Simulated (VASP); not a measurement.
# TaRu (P4/mmm) in VASP: density of states with LDA

Aim: the density of states of TaRu with LDA.

All numbers are computed with VASP 6.6.1; they aren't measurements. Logs are shortened: lines on timing, memory, paths and dates and some standing lists are left out, and cuts for length are marked.

## 1. The crystal as given

It takes space group P4/mmm (No. 123, tetragonal). The conventional cell has a = 3.053 Å, b = 3.053 Å, c = 3.389 Å, α = 90.00°, β = 90.00°, γ = 90.00°. Ta (site symmetry 4/mmm) has 8 Ru at 2.74 Å and 4 Ta at 3.05 Å as nearest neighbours. Around Ru (site symmetry 4/mmm) lie 8 Ta at 2.74 Å and 4 Ru at 3.05 Å.

## 2. Density of states, LDA

Input file run.py:

```python
from ase.calculators.vasp import Vasp
from ase.dft.dos import DOS
from ase.io import read

atoms = read('TaRu.cif', primitive_cell=True, subtrans_included=False)
calc = Vasp(
    directory='calc',
    xc='lda',
    pp='LDA',
    setups='recommended',
    prec='Accurate',
    encut=520,
    ediff=0.001,
    ismear=1,
    sigma=0.2,
    lreal='Auto',
    lasph=True,
    nelm=100,
    algo='Normal',
    isif=2,
    lwave=False,
    lcharg=False,
    lmaxmix=4,
    lorbit=11,
    kpts=[9, 9, 8],
    gamma=True,
)
atoms.calc = calc

print('energy (eV):', atoms.get_potential_energy())
print('free energy (eV):', atoms.get_potential_energy(force_consistent=True))
print('forces (eV/A):')
print(atoms.get_forces())
print('stress (eV/A^3, Voigt):', atoms.get_stress())
print('Fermi level (eV):', calc.get_fermi_level())
dos = DOS(calc, width=0.2, window=(-10, 10), npts=301)
print('E - E_F (eV), DOS (1/eV)')
for e, g in zip(dos.get_energies(), dos.get_dos()):
    print(f'{e:8.3f} {g:10.4f}')
```

Input file TaRu.cif:

```cif
data_TaRu
_cell_length_a 3.05300000
_cell_length_b 3.05300000
_cell_length_c 3.38900000
_cell_angle_alpha 90.00000000
_cell_angle_beta 90.00000000
_cell_angle_gamma 90.00000000
_space_group_name_H-M_alt 'P4/mmm'
_space_group_name_Hall '-P 4 2'
_space_group_IT_number 123
loop_
_space_group_symop_operation_xyz
'x,y,z'
'-x,-y,-z'
'-y,x,z'
'y,-x,-z'
'-x,-y,z'
'x,y,-z'
'y,-x,z'
'-y,x,-z'
'x,-y,-z'
'-x,y,z'
'-y,-x,-z'
'y,x,z'
'-x,y,-z'
'x,-y,z'
'y,x,-z'
'-y,-x,z'
loop_
_atom_site_label
_atom_site_type_symbol
_atom_site_symmetry_multiplicity
_atom_site_Wyckoff_symbol
_atom_site_fract_x
_atom_site_fract_y
_atom_site_fract_z
_atom_site_occupancy
Ta1 Ta 1 d 0.5000000000 0.5000000000 0.5000000000 1
Ru1 Ru 1 a 0.0000000000 0.0000000000 0.0000000000 1
```

Potentials or basis: VASP PAW LDA potentials, release 64 (Ta_pv, Ru_pv).

Launch:

```bash
$ python run.py
```

Standard output:

```text
energy (eV): -24.0268669
free energy (eV): -24.02930977
forces (eV/A):
[[0. 0. 0.]
 [0. 0. 0.]]
stress (eV/A^3, Voigt): [ 0.06456592  0.06456592  0.0589834  -0.          0.         -0.        ]
Fermi level (eV): 9.25560953
E - E_F (eV), DOS (1/eV)
 -10.000     0.0000
  -9.933     0.0000
  -9.867     0.0000
  -9.800     0.0000
  -9.733     0.0000
  -9.667     0.0000
  -9.600     0.0000
  -9.533     0.0000
  -9.467     0.0000
  -9.400     0.0000
  -9.333     0.0000
  -9.267     0.0000
  -9.200     0.0000
  -9.133     0.0000
  -9.067     0.0001
  -9.000     0.0004
  -8.933     0.0013
  -8.867     0.0029
  -8.800     0.0055
  -8.733     0.0088
  -8.667     0.0131
  -8.600     0.0195
  -8.533     0.0296
  -8.467     0.0432
  -8.400     0.0576
  -8.333     0.0700
  -8.267     0.0821
  -8.200     0.0971
  -8.133     0.1127
  -8.067     0.1214
  -8.000     0.1190
  -7.933     0.1098
  -7.867     0.1009
  -7.800     0.0939
  -7.733     0.0873
  -7.667     0.0830
  -7.600     0.0874
  -7.533     0.1064
  -7.467     0.1423
  -7.400     0.1908
  -7.333     0.2394
  -7.267     0.2741
  -7.200     0.2898
  -7.133     0.2902
  -7.067     0.2758
  -7.000     0.2425
  -6.933     0.1952
  -6.867     0.1525
  -6.800     0.1320
  -6.733     0.1358
  -6.667     0.1567
  -6.600     0.1911
  -6.533     0.2401
  -6.467     0.2993
  -6.400     0.3580
  -6.333     0.4118
  -6.267     0.4703
  -6.200     0.5480
  -6.133     0.6477
  -6.067     0.7581
  -6.000     0.8699
  -5.933     0.9914
  -5.867     1.1417
  -5.800     1.3200
  -5.733     1.4895
  -5.667     1.6030
  -5.600     1.6426
  -5.533     1.6311
  -5.467     1.6147
  -5.400     1.6411
  -5.333     1.7370
  -5.267     1.8898
  -5.200     2.0559
  -5.133     2.1965
  -5.067     2.3060
  -5.000     2.3991
  -4.933     2.4800
  -4.867     2.5368
  -4.800     2.5664
  -4.733     2.5834
  -4.667     2.5941
  -4.600     2.5766
  -4.533     2.5013
  -4.467     2.3665
  -4.400     2.2102
  -4.333     2.0909
  -4.267     2.0528
  -4.200     2.0963
  -4.133     2.1723
  -4.067     2.2106
  -4.000     2.1744
  -3.933     2.1046
  -3.867     2.1069
  -3.800     2.2772
  -3.733     2.6271
  -3.667     3.0715
  -3.600     3.4749
  -3.533     3.7076
  -3.467     3.6935
  -3.400     3.4493
  -3.333     3.0872
  -3.267     2.7574
  -3.200     2.5660
  -3.133     2.5302
  -3.067     2.5956
  -3.000     2.6930
  -2.933     2.7904
  -2.867     2.8940
  -2.800     3.0096
  -2.733     3.1265
  -2.667     3.2400
  -2.600     3.3558
  -2.533     3.4546
  -2.467     3.4793
  -2.400     3.3839
  -2.333     3.1903
  -2.267     2.9818
  -2.200     2.8314
  -2.133     2.7411
  -2.067     2.6527
  -2.000     2.5116
  -1.933     2.3156
  -1.867     2.1077
  -1.800     1.9276
  -1.733     1.7752
  -1.667     1.6208
  -1.600     1.4411
  -1.533     1.2432
  -1.467     1.0589
  -1.400     0.9214
  -1.333     0.8408
  -1.267     0.7987
  -1.200     0.7707
  -1.133     0.7537
  -1.067     0.7613
  -1.000     0.7946
  -0.933     0.8342
  -0.867     0.8692
  -0.800     0.9178
  -0.733     1.0035
  -0.667     1.1135
  -0.600     1.1978
  -0.533     1.2157
  -0.467     1.1734
  -0.400     1.1201
  -0.333     1.1161
  -0.267     1.2077
  -0.200     1.4165
  -0.133     1.7310
  -0.067     2.0927
   0.000     2.3982
   0.067     2.5476
   0.133     2.5165
   0.200     2.3810
   0.267     2.2610
   0.333     2.2353
   0.400     2.3112
   0.467     2.4501
   0.533     2.6017
   0.600     2.7267
   0.667     2.8104
   0.733     2.8525
   0.800     2.8419
   0.867     2.7559
   0.933     2.5980
   1.000     2.4175
   1.067     2.2802
   1.133     2.2262
   1.200     2.2619
   1.267     2.3758
   1.333     2.5448
   1.400     2.7280
   1.467     2.8641
   1.533     2.8901
   1.600     2.7812
   1.667     2.5772
   1.733     2.3587
   1.800     2.1855
   1.867     2.0509
   1.933     1.8970
   2.000     1.6815
   2.067     1.4355
   2.133     1.2431
   2.200     1.1557
   2.267     1.1344
   2.333     1.0901
   2.400     0.9720
   2.467     0.8107
   2.533     0.6884
   2.600     0.6760
   2.667     0.7850
   2.733     0.9570
   2.800     1.0981
   2.867     1.1405
   2.933     1.0820
   3.000     0.9733
   3.067     0.8732
   3.133     0.8149
   3.200     0.7972
   3.267     0.7905
   3.333     0.7553
   3.400     0.6700
   3.467     0.5476
   3.533     0.4242
   3.600     0.3340
   3.667     0.2994
   3.733     0.3383
   3.800     0.4627
   3.867     0.6572
   3.933     0.8613
   4.000     0.9870
   4.067     0.9697
   4.133     0.8122
   4.200     0.5827
   4.267     0.3671
   4.333     0.2215
   4.400     0.1588
   4.467     0.1626
   4.533     0.2004
   4.600     0.2335
   4.667     0.2319
   4.733     0.1903
   4.800     0.1278
   4.867     0.0700
   4.933     0.0312
   5.000     0.0113
   5.067     0.0033
   5.133     0.0008
   5.200     0.0002
   5.267     0.0000
   5.333     0.0000
   5.400     0.0000
   5.467     0.0000
   5.533     0.0000
   5.600     0.0000
   5.667     0.0000
   5.733     0.0000
   5.800     0.0000
   5.867     0.0000
   5.933     0.0000
   6.000     0.0000
   6.067     0.0000
   6.133     0.0000
   6.200     0.0000
   6.267     0.0000
   6.333     0.0000
   6.400     0.0000
   6.467     0.0000
   6.533     0.0000
   6.600     0.0000
   6.667     0.0000
   6.733     0.0000
   6.800     0.0000
   6.867     0.0000
   6.933     0.0000
   7.000     0.0000
   7.067     0.0000
   7.133     0.0000
   7.200     0.0000
   7.267     0.0000
   7.333     0.0000
   7.400     0.0000
   7.467     0.0000
   7.533     0.0000
   7.600     0.0000
   7.667     0.0000
   7.733     0.0000
   7.800     0.0000
   7.867     0.0000
   7.933     0.0000
   8.000     0.0000
   8.067     0.0000
   8.133     0.0000
   8.200     0.0000
   8.267     0.0000
   8.333     0.0000
   8.400     0.0000
   8.467     0.0000
   8.533     0.0000
   8.600     0.0000
   8.667     0.0000
   8.733     0.0000
   8.800     0.0000
   8.867     0.0000
   8.933     0.0000
   9.000     0.0000
   9.067     0.0000
   9.133     0.0000
   9.200     0.0000
   9.267     0.0000
   9.333     0.0000
   9.400     0.0000
   9.467     0.0000
   9.533     0.0000
   9.600     0.0000
   9.667     0.0000
   9.733     0.0000
   9.800     0.0000
   9.867     0.0000
   9.933     0.0000
  10.000     0.0000
```

Run time: 26 s. Hardware: 1 thread of AMD EPYC 9R45 (Zen 5), shared host; peak memory 0.12 GiB.

These settings aren't checked as converged (typed here: LREAL = Auto; EDIFF = 0.001): the numbers below hold their error.

What came out:

| Item | Value |
| --- | --- |
| Free energy | -24.0293 eV |
| Pressure | -10.0 GPa |
| Band gap on the k mesh | none (metal or under the smearing width) |
| Valence electrons inside the program's atomic spheres | Ta 8.86; Ru 12.74 |
